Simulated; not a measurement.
MoPt under changes of volume

One of the cells (15.605 Å³/atom); the others are scaled copies at fixed shape and fractional positions:

```
Pt Mo
1.0
     2.82147    0.00000    0.00000
    -1.41074    2.44347    0.00000
     0.00000    0.00000    4.52709
Pt Mo
1 1
Cartesian
  0.0000 1.6290 2.2635
  1.4107 0.8145 0.0000
```

The cell comes from a database or a generator and needn't be the stable form of this composition.

| Quantity | Value |
| --- | --- |
| Program | unnamed code |
| Functional | r2SCAN |
| Potentials or basis | all-electron LAPW, scalar-relativistic |
| Cutoff | 260 eV (chosen from the basis error) |
| Basis error allowed | 0.001 eV/atom |
| k mesh | 11 × 11 × 6 |
| Occupations | fermi-dirac, width 0.05 eV |
| Spin | no spin polarisation |

| volume (Å³/atom) | energy over the lowest point (meV/atom) | pressure (GPa) |
| --- | --- | --- |
| 14.669 | 19.71 | 11.8 |
| 14.981 | 3.57 | 5.0 |
| 15.293 | 0.00 | -1.1 |
| 15.605 | 7.59 | -6.5 |
| 15.917 | 25.08 | -11.3 |
| 16.230 | 51.37 | -15.5 |
| 16.542 | ? | ? |

Question: What does the run at 16.542 Å³/atom give?

Answer: Energy over the lowest point 85.46 meV/atom; pressure -19.3 GPa.

Worked out: A Birch-Murnaghan fit of order 3 (a polynomial in V^(-2/3)) to the other rows has its minimum at 15.23 Å³/atom with B0 = V·E''(V) = 286 GPa and B' = 4.9 at fixed shape and positions, which overstates the stiffness. It gives 85.34 meV/atom at 16.542 Å³/atom, against the run's 85.46, and -dE/dV = -19.3 GPa, against -19.3.

Energies are extrapolated to zero smearing.

Run times: 7 timed runs behind this (r2SCAN single point; inputs of 2 atoms) needed 1.8 to 1.9 min of wall time each (median 1.8 min), on one thread of Arm Neoverse N1. Launch command: `dft run input.yaml --threads 1 --pin off --max-ram 3072MiB --backend cpu --events-out ev --progress --plain --runs-dir out`. The hosts were shared, so the times are rough. The program was a development build.
